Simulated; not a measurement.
**WN₂: a normal mode against strain**

How does the energy of WN₂ (P-6m2, No. 187; 3 atoms in the cell) change over two coordinates at once? A grid of runs gives the map.

Program: an electronic-structure code. Level of theory: DFT PBEsol, scalar-relativistic, plane waves, PAW. These are calculated values, not measurements.

### Step 1. The system as given

Symmetry: P-6m2, No. 187, hexagonal system. The conventional cell has a = 2.896 Å, b = 2.896 Å, c = 3.889 Å, α = 90.00°, β = 90.00°, γ = 120.00°. W (site symmetry -6m2) is surrounded by 6 N at 2.08 Å. N (site symmetry 3m) is surrounded by 1 N at 1.41 Å.

As a file:

```cif
data_structure
_symmetry_space_group_name_H-M 'P 1'
_symmetry_Int_Tables_number 1
_cell_length_a 2.8959
_cell_length_b 2.8959
_cell_length_c 3.8892
_cell_angle_alpha 90.000
_cell_angle_beta 90.000
_cell_angle_gamma 120.000
_cell_volume 28.25
loop_
_atom_site_label
_atom_site_type_symbol
_atom_site_fract_x
_atom_site_fract_y
_atom_site_fract_z
_atom_site_occupancy
W1 W 0.66667 0.33333 0.50000 1
N1 N 0.00000 0.00000 0.81877 1
N2 N 0.00000 0.00000 0.18123 1
```

It goes back to an entry of the Materials Project, which need not be the stable form.

It is the result of an earlier relaxation at this level (volume 9.42 Å³/atom; gap on the mesh: 1.15 eV).

### Step 2. The grid

The energy is mapped over a normal mode and a strain (zone-centre modes of the cell shown) (x along [1 0 0], y along [1 2 0], z along [0 0 1] of the conventional cell).

The axes are (1) amplitude of mode 4 (563 cm⁻¹), largest displacement in the unstrained cell: 7 values from −0.126 Å; (2) normal strain along x: 7 values from −7.00 %.

Nothing else is relaxed (the pattern is fixed in fractional coordinates). Energies count from the relaxed high-symmetry cell. Points are written as (first, second).

The modes come from a phonon run on the reference cell, made beforehand.

The patterns, per unit of each coordinate (Å):

| atom | x1 | y1 | z1 |
| --- | --- | --- | --- |
| W1 | -0.152 | 0.000 | 0.000 |
| N2 | 1.000 | 0.000 | 0.000 |
| N3 | 1.000 | 0.000 | 0.000 |

Below, 7 of the grid's runs; all are launched alike.

### Step 3. Grid point (−0.126 Å, −2.33 %)

Input file input.yaml:

```yaml
crystal:
  lattice:
    - [2.828436283, 0.0, 0.0]
    - [-1.4142181415, 2.5079325013, 0.0]
    - [0.0, 0.0, 3.8891751299]
  atoms:
    - { symbol: W, position: [0.6732967723, 0.3333333333, 0.5] }
    - { symbol: "N", position: [0.9564903757, 0.0, 0.8187719385] }
    - { symbol: "N", position: [0.9564903757, 0.0, 0.1812280615] }
basis:
  ecutwfc: 520.0
kpoints:
  mp_grid: { grid: [12, 12, 8] }
hamiltonian:
  xc: pbesol
scf:
  occupations: { method: gaussian, width: 0.05 }
output:
  forces: true
  stress: true
  eigenvalues: true
```

Launch:

```
$ dft run input.yaml --threads 1 --pin off --max-ram 2048MiB --backend cpu --events-out ev --progress --plain --runs-dir out
```

The log of the run, cut to the lines that bear on the results:

```text
Warning: RAYON_NUM_THREADS=1 ignored (pool sized by the plan → 1); use --threads N
[...]
Pseudopotentials: kind: paw
Pseudopotential: W, paw, valence charge 14, recommended cutoff 420 eV (normal), W.paw
Pseudopotential: N, paw, valence charge 5, recommended cutoff 420 eV (normal), N.paw
Functional definition: PBEsol
[...]
Crystal: 3 atoms, lattice volume = 27.588 Å³
Basis set: ecut = 520 eV, 739 PW (Γ), exchange–correlation on 48×48×60 points (8 copies of the dense FFT grid, shifted against one another)
Bands: 16, of which v1, the nominal top of the filled ones, is band 12 counted from 1 (11 counted from 0)
Symmetry: 2 space group operations
Space group: Pm (ITA 6), of the structure as read, at distance tolerance 3.0e-5 Å
k-points: 370 of 1152 (time reversal used)
[...]
SCF iter   1: F=—  HF=-11014.630597 eV  |F-HF|=—  |Δ(HF+E_count)|=         —  Δρ=2.05e-2  dr2=9.10e-2  ethr=1.77e-3  ⟨swp⟩=6.0  Hψ=32048  notcnv=0
[...]
SCF iter   6: F=-11014.613487 eV  HF=-11014.613487 eV  |F-HF|=2.55e-11  |Δ(HF+E_count)|=   5.58e-9  Δρ=6.67e-6  dr2=3.68e-9  ethr=4.17e-10  ⟨swp⟩=6.2  Hψ=27115  notcnv=0
[...]
SCF converged after 6 iterations
Free energy (F): -11014.613487 eV
[...]
E sigma→0 (E₀):  -11014.613487 eV
Fermi energy:    18.876521 eV
[...]
--- Forces (eV/Å), atoms counted from 1 ---
  atom   1  W     -4.30520588     0.39075338     0.00000000
  atom   2  N      2.15260822    -0.19537938     0.74330840
  atom   3  N      2.15260822    -0.19537938    -0.74330840
[...]
--- Stress (GPa, compression-positive) ---
       19.350976      -6.332963       0.000000
       -6.332962       8.773748       0.000000
        0.000000       0.000000      10.769029
  P = ⅓ Tr σ = 12.9646 GPa (129.646 kbar)
--- Band table (eV; the first three rows and the last of 370) ---
  k-point 0: bands = ["-56.1796", "-20.5167", "-20.2093", "-20.1335", "-2.5691", "6.3927", "6.8581", "12.0493", "12.4863", "15.3876", "17.1693", "17.3191", "19.1798", "19.8313", "21.5443", "22.7057"]
[...]
```

Run time: 14 s. Hardware: 1 thread of AMD EPYC 7R43 (Zen 3), shared host; peak memory 0.56 GiB.

Energy on the map's scale: 0.341 eV.

### Step 4. Grid point (−0.126 Å, 2.33 %)

input.yaml, as its differences from that of step 3:

```diff
@@ -2,4 +2,4 @@
   lattice:
-    - [2.828436283, 0.0, 0.0]
-    - [-1.4142181415, 2.5079325013, 0.0]
+    - [2.963385736, 0.0, 0.0]
+    - [-1.481692868, 2.5079325013, 0.0]
     - [0.0, 0.0, 3.8891751299]
```

Launch:

```
$ dft run input.yaml --threads 1 --pin off --max-ram 2048MiB --backend cpu --events-out ev --progress --plain --runs-dir out
```

The log of the run, cut to the lines that bear on the results:

```text
[...]
SCF converged after 6 iterations
Free energy (F): -11014.642314 eV
[...]
E sigma→0 (E₀):  -11014.642314 eV
Fermi energy:    17.776484 eV
[...]
--- Forces (eV/Å), atoms counted from 1 ---
  atom   1  W     -3.76784499     0.08283204     0.00000000
  atom   2  N      1.88392850    -0.04141406     0.15373275
  atom   3  N      1.88392850    -0.04141406    -0.15373275
[...]
--- Stress (GPa, compression-positive) ---
      -10.529953      -3.140786       0.000000
       -3.140786      -1.573850       0.000000
        0.000000       0.000000       1.157299
  P = ⅓ Tr σ = -3.6488 GPa (-36.488 kbar)
--- Band table (eV; the first three rows and the last of 370) ---
  k-point 0: bands = ["-57.2480", "-21.5033", "-21.3057", "-21.2636", "-3.3046", "5.5867", "6.1782", "11.1372", "11.5352", "14.4179", "16.2567", "16.3939", "17.9595", "18.9703", "20.3289", "21.3744"]
[...]
```

Wall time 14 s (1 thread of AMD EPYC 7R43 (Zen 3), shared host); peak memory 0.57 GiB.

On the map this point reads 0.312 eV.

### Step 5. Point (−0.126 Å, −7.00 %)

input.yaml, as its differences from that of step 4:

```diff
@@ -2,4 +2,4 @@
   lattice:
-    - [2.963385736, 0.0, 0.0]
-    - [-1.481692868, 2.5079325013, 0.0]
+    - [2.6931972388, 0.0, 0.0]
+    - [-1.3465986194, 2.5079325013, 0.0]
     - [0.0, 0.0, 3.8891751299]
```

Launch:

```
$ dft run input.yaml --threads 1 --pin off --max-ram 2048MiB --backend cpu --events-out ev --progress --plain --runs-dir out
```

The log of the run, cut to the lines that bear on the results:

```text
[...]
SCF converged after 6 iterations
Free energy (F): -11014.288541 eV
[...]
E sigma→0 (E₀):  -11014.288541 eV
Fermi energy:    19.956710 eV
[...]
--- Forces (eV/Å), atoms counted from 1 ---
  atom   1  W     -4.82590714     0.88486206     0.00000000
  atom   2  N      2.41295614    -0.44243919     1.51933408
  atom   3  N      2.41295614    -0.44243919    -1.51933408
[...]
--- Stress (GPa, compression-positive) ---
       62.063669      -9.850048       0.000000
       -9.850048      21.262423       0.000000
        0.000000       0.000000      23.463729
  P = ⅓ Tr σ = 35.5966 GPa (355.966 kbar)
--- Band table (eV; the first three rows and the last of 370) ---
  k-point 0: bands = ["-55.0188", "-19.4605", "-19.0508", "-18.8213", "-1.7692", "7.2833", "7.6285", "12.8039", "13.8151", "16.4722", "18.0810", "18.3742", "20.2747", "21.0982", "22.8603", "24.1806"]
[...]
```

Run time: 15 s. Hardware: 1 thread of AMD EPYC 7R43 (Zen 3), shared host; peak memory 0.56 GiB.

That is 0.666 eV from the zero.

### Step 6. Point (−0.126 Å, 7.00 %)

input.yaml, as its differences from that of step 5:

```diff
@@ -2,4 +2,4 @@
   lattice:
-    - [2.6931972388, 0.0, 0.0]
-    - [-1.3465986194, 2.5079325013, 0.0]
+    - [3.0986247801, 0.0, 0.0]
+    - [-1.54931239, 2.5079325013, 0.0]
     - [0.0, 0.0, 3.8891751299]
```

Launch:

```
$ dft run input.yaml --threads 1 --pin off --max-ram 2048MiB --backend cpu --events-out ev --progress --plain --runs-dir out
```

The log of the run, cut to the lines that bear on the results:

```text
Warning: RAYON_NUM_THREADS=1 ignored (pool sized by the plan → 1); use --threads N
[...]
[... 4 set-up lines as earlier in the session ...]
[...]
Crystal: 3 atoms, lattice volume = 30.223 Å³
Basis set: ecut = 520 eV, 811 PW (Γ), exchange–correlation on 48×48×60 points (8 copies of the dense FFT grid, shifted against one another)
Bands: 16, of which v1, the nominal top of the filled ones, is band 12 counted from 1 (11 counted from 0)
[... 1 set-up line as earlier in the session ...]
Space group: Pm (ITA 6), of the structure as read, at distance tolerance 3.1e-5 Å
k-points: 370 of 1152 (time reversal used)
[...]
SCF iter   1: F=—  HF=-11014.479630 eV  |F-HF|=—  |Δ(HF+E_count)|=         —  Δρ=1.80e-2  dr2=7.92e-2  ethr=1.77e-3  ⟨swp⟩=6.0  Hψ=31652  notcnv=0
[...]
SCF iter   6: F=-11014.465248 eV  HF=-11014.465248 eV  |F-HF|=1.85e-9  |Δ(HF+E_count)|=   2.05e-8  Δρ=4.98e-6  dr2=4.22e-9  ethr=2.86e-10  ⟨swp⟩=3.1  Hψ=23629  notcnv=0
[...]
SCF converged after 6 iterations
Free energy (F): -11014.465248 eV
[...]
E sigma→0 (E₀):  -11014.465247 eV
Entropy (-TS):   -0.000003 eV (-0.001 meV/atom)
Fermi energy:    16.728657 eV
[...]
--- Forces (eV/Å), atoms counted from 1 ---
  atom   1  W     -3.23447134    -0.07869070     0.00000000
  atom   2  N      1.61723583     0.03934998    -0.27467871
  atom   3  N      1.61723583     0.03934998     0.27467871
[...]
--- Stress (GPa, compression-positive) ---
      -31.167019      -0.340304       0.000000
       -0.340304     -10.229401       0.000000
        0.000000       0.000000      -6.154677
  P = ⅓ Tr σ = -15.8504 GPa (-158.504 kbar)
--- Band table (eV; the first three rows and the last of 370) ---
  k-point 0: bands = ["-58.2315", "-22.4246", "-22.3410", "-22.2500", "-3.9869", "4.8496", "5.5704", "10.1567", "10.8267", "13.5536", "15.3714", "15.5648", "16.8120", "18.2363", "19.2082", "20.1616"]
[...]
```

Run time: 17 s. Hardware: 1 thread of AMD EPYC 7R43 (Zen 3), shared host; peak memory 0.58 GiB.

Energy on the map's scale: 0.489 eV.

### Step 7. Grid point (−0.126 Å, −4.67 %)

input.yaml, as its differences from that of step 6:

```diff
@@ -2,4 +2,4 @@
   lattice:
-    - [3.0986247801, 0.0, 0.0]
-    - [-1.54931239, 2.5079325013, 0.0]
+    - [2.7606719653, 0.0, 0.0]
+    - [-1.3803359826, 2.5079325013, 0.0]
     - [0.0, 0.0, 3.8891751299]
```

Launch:

```
$ dft run input.yaml --threads 1 --pin off --max-ram 2048MiB --backend cpu --events-out ev --progress --plain --runs-dir out
```

The log of the run, cut to the lines that bear on the results:

```text
[...]
SCF converged after 6 iterations
Free energy (F): -11014.494529 eV
[...]
E sigma→0 (E₀):  -11014.494529 eV
Fermi energy:    19.425036 eV
[...]
--- Forces (eV/Å), atoms counted from 1 ---
  atom   1  W     -4.57019088     0.61246948     0.00000000
  atom   2  N      2.28509945    -0.30624055     1.10742863
  atom   3  N      2.28509945    -0.30624055    -1.10742863
[...]
--- Stress (GPa, compression-positive) ---
       38.895576      -8.063794       0.000000
       -8.063793      14.736893       0.000000
        0.000000       0.000000      16.690733
  P = ⅓ Tr σ = 23.4411 GPa (234.411 kbar)
--- Band table (eV; the first three rows and the last of 370) ---
  k-point 0: bands = ["-55.6092", "-19.9957", "-19.6396", "-19.4972", "-2.1767", "6.8278", "7.2319", "12.4331", "13.1166", "15.9172", "17.6292", "17.8290", "19.7550", "20.3995", "22.1920", "23.4259"]
[...]
```

Wall time 16 s (1 thread of AMD EPYC 7R43 (Zen 3), shared host); peak memory 0.53 GiB.

Energy on the map's scale: 0.460 eV.

### Step 8. The run at (−0.126 Å, 4.67 %)

input.yaml, as its differences from that of step 7:

```diff
@@ -2,4 +2,4 @@
   lattice:
-    - [2.7606719653, 0.0, 0.0]
-    - [-1.3803359826, 2.5079325013, 0.0]
+    - [3.0311500536, 0.0, 0.0]
+    - [-1.5155750268, 2.5079325013, 0.0]
     - [0.0, 0.0, 3.8891751299]
@@ -21 +21,5 @@
   eigenvalues: true
+  write_density: true
+  write_potential: true
+  elf: true
+  volumetric_format: npy
```

Launch:

```
$ dft run input.yaml --threads 1 --pin off --max-ram 2048MiB --backend cpu --events-out ev --progress --plain --runs-dir out
```

The log of the run, cut to the lines that bear on the results:

```text
Warning: RAYON_NUM_THREADS=1 ignored (pool sized by the plan → 1); use --threads N
[...]
[... 4 set-up lines as earlier in the session ...]
[...]
Crystal: 3 atoms, lattice volume = 29.565 Å³
Basis set: ecut = 520 eV, 811 PW (Γ), exchange–correlation on 48×48×60 points (8 copies of the dense FFT grid, shifted against one another)
Bands: 16, of which v1, the nominal top of the filled ones, is band 12 counted from 1 (11 counted from 0)
[... 2 set-up lines as earlier in the session ...]
k-points: 370 of 1152 (time reversal used)
[...]
SCF iter   1: F=—  HF=-11014.589136 eV  |F-HF|=—  |Δ(HF+E_count)|=         —  Δρ=1.83e-2  dr2=7.93e-2  ethr=1.77e-3  ⟨swp⟩=6.0  Hψ=31850  notcnv=0
[...]
SCF iter   6: F=-11014.574772 eV  HF=-11014.574772 eV  |F-HF|=1.72e-9  |Δ(HF+E_count)|=   1.17e-8  Δρ=5.44e-6  dr2=4.57e-9  ethr=3.23e-10  ⟨swp⟩=7.1  Hψ=39746  notcnv=0
[...]
SCF converged after 6 iterations
Free energy (F): -11014.574772 eV
[...]
E sigma→0 (E₀):  -11014.574772 eV
Entropy (-TS):   -0.000000 eV (-0.000 meV/atom)
Fermi energy:    17.240792 eV
[...]
--- Forces (eV/Å), atoms counted from 1 ---
  atom   1  W     -3.49893263    -0.01439722     0.00000000
  atom   2  N      1.74946904     0.00720241    -0.08000117
  atom   3  N      1.74946904     0.00720241     0.08000117
[...]
--- Stress (GPa, compression-positive) ---
      -21.856533      -1.685310       0.000000
       -1.685310      -6.104612       0.000000
        0.000000       0.000000      -2.759088
  P = ⅓ Tr σ = -10.2401 GPa (-102.401 kbar)
--- Band table (eV; the first three rows and the last of 370) ---
  k-point 0: bands = ["-57.7514", "-21.9733", "-21.8376", "-21.7692", "-3.6528", "5.2092", "5.8653", "10.6364", "11.1695", "13.9721", "15.8081", "15.9674", "17.3701", "18.5949", "19.7556", "20.7527"]
[...]
```

It took 33 s on 1 thread of AMD EPYC 7R43 (Zen 3), shared host; peak memory 0.56 GiB.

Density in a lattice plane of the grid's cell (edges 3.03 and 3.89 Å, at 0.000 of the third edge), which holds N.

Ten even steps from ' ' (0.07 e/Å³) to '@' (3.76 e/Å³):
```
**==--..                  ..::--++**
##**==::..                ..--++####
%%%%++--..              ..::==##%%%%
@@@@**--::..            ..--++%%@@@@
%%##++--....            ..::==##%%%%
++==--::....          ....::--==++**
--::::......  ..............::::::--
........  ........::::..............
          ....::------::......      
          ....::------::....        
          ....::------::......      
........  ........::::..............
--::::......  ..............::::::--
++==--::....          ....::--==++**
%%##++--....            ..::==##%%%%
@@@@**--::..            ..--++%%@@@@
%%%%++--..              ..::==##%%%%
##**==::..                ..--++####
**==--..                  ..::--++**
++--::..                  ..::--==++
```
Columns run along the first of these edges and rows up along the second, over one cell in 18 and 20 even steps from the bottom left corner. Atoms in the plane (fractional): N at (0.96, 0.82), N at (0.96, 0.18).

ELF in the same plane.

Ten even steps from '0' (0.02) to '9' (0.85):
```
887542100001356788
467764210013577753
148986410125798620
158997421125899730
479996411014799863
789975210012479987
777642111111246777
544322223322123455
111112245543211122
111112345654311111
111112245543211122
544322223322123455
777642111111246777
789975210012479987
479996411014799863
158997421125899730
148986410125798620
467764210013577753
887542100001356788
987421000000235899
```
Columns run along the first of these edges and rows up along the second, over one cell in 18 and 20 even steps from the bottom left corner. Atoms in the plane (fractional): N at (0.96, 0.82), N at (0.96, 0.18).

Both are smooth fields of the valence electrons: close to the nuclei they are not physical.

The highest ELF values outside the cores: 0.87 in the shell around N, 0.6 Å from N; 0.87 beside N, off the lines to its neighbours, 0.7 Å from N; 0.85 on the N–N line, 0.7 Å from N.

Energy on the map's scale: 0.380 eV.

### Step 9. Point (−0.126 Å, 0.00 %)

input.yaml, as its differences from that of step 8:

```diff
@@ -2,4 +2,4 @@
   lattice:
-    - [3.0311500536, 0.0, 0.0]
-    - [-1.5155750268, 2.5079325013, 0.0]
+    - [2.8959110095, 0.0, 0.0]
+    - [-1.4479555047, 2.5079325013, 0.0]
     - [0.0, 0.0, 3.8891751299]
@@ -21,5 +21 @@
   eigenvalues: true
-  write_density: true
-  write_potential: true
-  elf: true
-  volumetric_format: npy
```

Launch:

```
$ dft run input.yaml --threads 1 --pin off --max-ram 2048MiB --backend cpu --events-out ev --progress --plain --runs-dir out
```

The log of the run, cut to the lines that bear on the results:

```text
[...]
SCF converged after 6 iterations
Free energy (F): -11014.658513 eV
[...]
E sigma→0 (E₀):  -11014.658513 eV
Fermi energy:    18.324734 eV
[...]
--- Forces (eV/Å), atoms counted from 1 ---
  atom   1  W     -4.03707098     0.21624178     0.00000000
  atom   2  N      2.01854098    -0.10812119     0.42694585
  atom   3  N      2.01854098    -0.10812119    -0.42694585
[...]
--- Stress (GPa, compression-positive) ---
        3.059227      -4.690451       0.000000
       -4.690451       3.363812       0.000000
        0.000000       0.000000       5.633332
  P = ⅓ Tr σ = 4.0188 GPa (40.188 kbar)
--- Band table (eV; the first three rows and the last of 370) ---
  k-point 0: bands = ["-56.7249", "-21.0185", "-20.7592", "-20.7247", "-2.9441", "5.9802", "6.5081", "11.6235", "11.9561", "14.8887", "16.7110", "16.8429", "18.5687", "19.3724", "20.9242", "22.0237"]
[...]
```

Run time: 21 s. Hardware: 1 thread of AMD EPYC 7R43 (Zen 3), shared host; peak memory 0.57 GiB.

That is 0.296 eV from the zero.

### Step 10. All points together

28 points were computed, 21 more follow by symmetry. Energies in eV, from the relaxed high-symmetry cell:

```
normal strain along x (%) ↓, amplitude of mode 4 (563 cm⁻¹), largest displacement in the unstrained cell (Å) →  −0.126  −0.084  −0.042  0.000  0.042  0.084  0.126
                                                                                                          7.00   0.489   0.349   0.263  0.235  0.263  0.349  0.489
                                                                                                          4.67   0.380   0.231   0.141  0.111  0.141  0.231  0.380
                                                                                                          2.33   0.312   0.156   0.061  0.029  0.061  0.156  0.312
                                                                                                          0.00   0.296   0.132   0.033  0.000  0.033  0.132  0.296
                                                                                                         −2.33   0.341   0.171   0.067  0.033  0.067  0.171  0.341
                                                                                                         −4.67   0.460   0.283   0.177  0.141  0.177  0.283  0.460
                                                                                                         −7.00   0.666   0.484   0.374  0.337  0.374  0.484  0.666
```

The largest force on an atom (eV/Å) at each point:

| normal strain along x (%) ↓, amplitude of mode 4 (563 cm⁻¹), largest displacement in the unstrained cell (Å) → | −0.126 | −0.084 | −0.042 | 0.000 | 0.042 | 0.084 | 0.126 |
| --- | --- | --- | --- | --- | --- | --- | --- |
| 7.00 | 3.23 | 2.19 | 1.12 | 0.66 | 1.12 | 2.19 | 3.23 |
| 4.67 | 3.50 | 2.37 | 1.20 | 0.48 | 1.20 | 2.37 | 3.50 |
| 2.33 | 3.77 | 2.54 | 1.28 | 0.26 | 1.28 | 2.54 | 3.77 |
| 0.00 | 4.04 | 2.72 | 1.37 | 0.00 | 1.37 | 2.72 | 4.04 |
| −2.33 | 4.32 | 2.91 | 1.47 | 0.31 | 1.47 | 2.91 | 4.32 |
| −4.67 | 4.61 | 3.11 | 1.59 | 0.67 | 1.59 | 3.11 | 4.61 |
| −7.00 | 4.91 | 3.33 | 1.75 | 1.09 | 1.75 | 3.33 | 4.91 |

### Step 11. Summary of results

| quantity | value |
| --- | --- |
| lowest point | (0.000 Å, 0.00 %), 0.000 eV |
| highest computed point | (−0.126 Å, −7.00 %), 0.666 eV above the lowest |
| largest force on an atom (eV/Å) | 0.00 at (0.000 Å, 0.00 %) to 4.91 at (−0.126 Å, −7.00 %); 0.00 at the lowest point |
| time for all points | 7.5 min on 1 thread, shared host |

In words: The lowest computed point is at (0.000 Å, 0.00 %), which is the relaxed high-symmetry cell itself. The grid shows no other well, apart from its symmetry copies. The highest computed point, (−0.126 Å, −7.00 %), lies 0.666 eV above the lowest. Round the minimum the two coordinates are nearly uncoupled. Spin-orbit coupling is left out, which matters for the bands of W.
